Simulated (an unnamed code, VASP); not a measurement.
TaS2: VASP beside the unnamed code

```
Ta S
1.0
     1.69077    0.97617    6.41169
    -1.69077    0.97617    6.41169
     0.00000   -1.95234    6.41169
Ta S
1 2
Direct
  0.16675 0.16675 0.16675
  0.41845 0.41845 0.41845
  0.58181 0.58181 0.58181
```

Change from the starting cell: volume scaled by 1.04.

Alike in both runs: task single point; functional PBE; k mesh 9 × 9 × 9; occupations fermi-dirac, width 0.05 eV; no spin polarisation.

|  | VASP | unnamed code |
| --- | --- | --- |
| version | VASP 6.6.1 | unnamed code |
| potentials or method | VASP PAW PBE potentials, release 64 (Ta_pv, S) | unnamed-code PAW |
| plane-wave cutoff (eV) | 520 | 420 |
| valence electrons in the cell | 23 | 25 |

|  | VASP | unnamed code | unnamed code less VASP |
| --- | --- | --- | --- |
| gap on the k mesh at the Fermi level (eV) | none | none | - |
| pressure (GPa) | -3.3 | -3.2 | +0.04 |
| largest component of the traceless stress (GPa) | 0.99 | 0.98 | -0.010 |
| rms of the force components (eV/Å) | 0.182 | 0.182 | +0.0006 |

Atom by atom the forces differ by 0.001 eV/Å (rms over components). A gap of «none» marks a metal or a gap that the smearing closes. The functional is the same, so the differences come from potentials, cutoffs and numerics. The two sets of potentials don't hold the same shells in valence.

The runs have no spin-orbit coupling, so splittings on Ta are missing.

Cost of the runs:

|  | VASP | unnamed code |
| --- | --- | --- |
| wall time | not given | 2 s |
| run on | 1 core | 2 threads |
| processor | AMD EPYC 9R45 (Zen 5) | Intel Xeon 6975P-C (Granite Rapids) |
| launch command | `mpirun -np 1 vasp_std > vasp.out` | `dft run input.yaml --threads 2 --pin off --max-ram 5120MiB --backend cpu --events-out ev --progress --plain --runs-dir out` |

Each time is that of a single run on a host shared with other jobs, which can slow it. A run may also have computed things that aren't shown. The unnamed code was a development build.
